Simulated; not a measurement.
Runs of the program on CuO (Tenorite). It takes space group C2/c (No. 15, monoclinic). Conventional cell: a = 4.684 Å, b = 3.423 Å, c = 5.129 Å, α = 90.00°, β = 99.54°, γ = 90.00°. Cu (site symmetry -1) has 4 O at 1.95 to 1.96 Å as nearest neighbours. Around O (site symmetry 2) lie 4 Cu at 1.95 to 1.96 Å.

```tsv
task	level	cell	cutoff (eV)	basis error allowed	gap on the mesh (eV)	pressure (GPa)	V0 of scaled cells (Å³/atom)	B0 (GPa)	largest force (eV/Å)
equation of state	LDA	as given	-	0.002 eV/atom	-	-	9.63	208	-
equation of state	r2SCAN	as given	-	0.002 eV/atom	-	-	10.06	188	-
single point	PBEsol	as given	439	0.001 eV/atom	none	(a)	-	-	0.36
single point	PBEsol	atoms moved at random, drawn with an rms of 0.05 Å	448	0.001 eV/atom	none	-3.0	-	-	0.49
relaxation of cell and atoms	PBEsol	relaxed	-	0.002 eV/atom	none	0.0	-	-	-
equation of state	PBEsol	as given	-	0.001 eV/atom	-	-	(b)	186	-
relaxation of cell and atoms	PBEsol	relaxed to 30 GPa	-	0.002 eV/atom	-	30.0	-	-	-
relaxation of cell and atoms	PBEsol	relaxed to 10 GPa	-	0.002 eV/atom	-	10.0	-	-	-
```

Alike in all rows: potentials or basis all-electron LAPW, scalar-relativistic; no spin polarisation; k mesh 10 × 10 × 5; smearing fermi-dirac 0.05 eV.

Estimate the missing entries.

(a) -2.7; (b) 9.98.

Caveats: the run has no spin polarisation; the cell was scaled at fixed shape and fractional positions, which overstates the stiffness of a crystal with free parameters, most of all of layers and chains (some runs); semilocal functionals often make such compounds metallic where correlation or magnetic order opens a gap, which also shifts bond lengths (some runs); the volume moved by over 15 % (some runs).

A gap of «none» marks a metal or a gap under the smearing width.

Wall-clock times with 4 atoms in the input: PBEsol single point (2 runs), 46 s to 2.9 min each; LDA equation of state, 2.8 min; r2SCAN equation of state, 3.2 min; PBEsol equation of state, 4.8 min; PBEsol cell relaxation (3 runs), 3.7 to 6.3 min each. They ran on 2 threads of Arm Neoverse V2 or Intel Xeon 6975P-C (Granite Rapids). Each time covers all that its run computed. The hosts were shared with other jobs. The program was a development build.
